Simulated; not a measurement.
## How the functional moves the response of AlNi (Pm-3m) (r²SCAN, LDA and PBEsol)

```yaml
crystal:
  lattice:
    - [2.86343, 0.00000, 0.00000]
    - [0.00000, 2.86343, 0.00000]
    - [0.00000, 0.00000, 2.86343]
  atoms:
    - { symbol: Al, position: [0.00000, 0.00000, 0.00000] }
    - { symbol: Ni, position: [0.50000, 0.50000, 0.50000] }
```

This cell (11.74 Å³ an atom) was relaxed by PAW under r²SCAN, and each functional gets its own cell relaxed so. Quantity: harmonic phonons by finite displacements (negative means unstable), on a 2×2×2 q mesh.

Runs: (1) r²SCAN, all-electron LAPW, scalar-relativistic; k mesh 12×12×12, Fermi-Dirac smearing of 0.080 eV, basis error target 0.5 meV/atom. (2) LDA, all-electron LAPW, scalar-relativistic; k mesh 12×12×12, Fermi-Dirac smearing of 0.080 eV, basis error target 1 meV/atom. (3) PBEsol, all-electron LAPW, scalar-relativistic; k mesh 14×14×14, Fermi-Dirac smearing of 0.100 eV, basis error target 1 meV/atom.

Under r²SCAN: highest mode = 378 cm⁻¹, lowest at X = 178 cm⁻¹, lowest at M = 138 cm⁻¹, lowest at R = 175 cm⁻¹, highest at Γ = 309 cm⁻¹.

Question: Which way does LDA move the volume, and by how much?

Answer: a = 2.833 Å, 11.37 Å³ an atom: 3.2 % smaller.

Question: What does LDA give for these quantities?

Answer: 

| quantity | r²SCAN | LDA | change |
| --- | --- | --- | --- |
| highest mode | 378 cm⁻¹ | 384 cm⁻¹ | +2 % |
| lowest at X | 178 cm⁻¹ | 176 cm⁻¹ | -1 % |
| lowest at M | 138 cm⁻¹ | 133 cm⁻¹ | -3 % |
| lowest at R | 175 cm⁻¹ | 171 cm⁻¹ | -2 % |
| highest at Γ | 309 cm⁻¹ | 307 cm⁻¹ | under 1 % |

Question: Which way does PBEsol move the volume, and by how much?

Answer: a = 2.863 Å, 11.73 Å³ an atom: 0.1 % smaller.

Question: What does PBEsol give for these quantities?

Answer: 

```json
{"quantity": "highest mode", "r²SCAN": "378 cm⁻¹", "PBEsol": "371 cm⁻¹", "change": "-2 %"}
{"quantity": "lowest at X", "r²SCAN": "178 cm⁻¹", "PBEsol": "173 cm⁻¹", "change": "-3 %"}
{"quantity": "lowest at M", "r²SCAN": "138 cm⁻¹", "PBEsol": "130 cm⁻¹", "change": "-6 %"}
{"quantity": "lowest at R", "r²SCAN": "175 cm⁻¹", "PBEsol": "170 cm⁻¹", "change": "-3 %"}
{"quantity": "highest at Γ", "r²SCAN": "309 cm⁻¹", "PBEsol": "302 cm⁻¹", "change": "-2 %"}
```

Known limits: responses of metals move with mesh and smearing.

Wall times, where recorded: LDA phonon run, 11 min on 2 threads of Arm Neoverse V1; r2SCAN phonon run, 14 min on 2 threads of Arm Neoverse V1; PBEsol phonon run, 26 min on one thread of Intel Xeon Platinum 8259CL (Skylake/Cascade Lake). Launch command of the longest: `dft run input.yaml --threads 1 --pin off --max-ram 3072MiB --backend cpu --events-out ev --progress --plain --runs-dir out`. The times give a sense of scale, and aren't a controlled comparison. The hosts were shared, and the program was a development build.
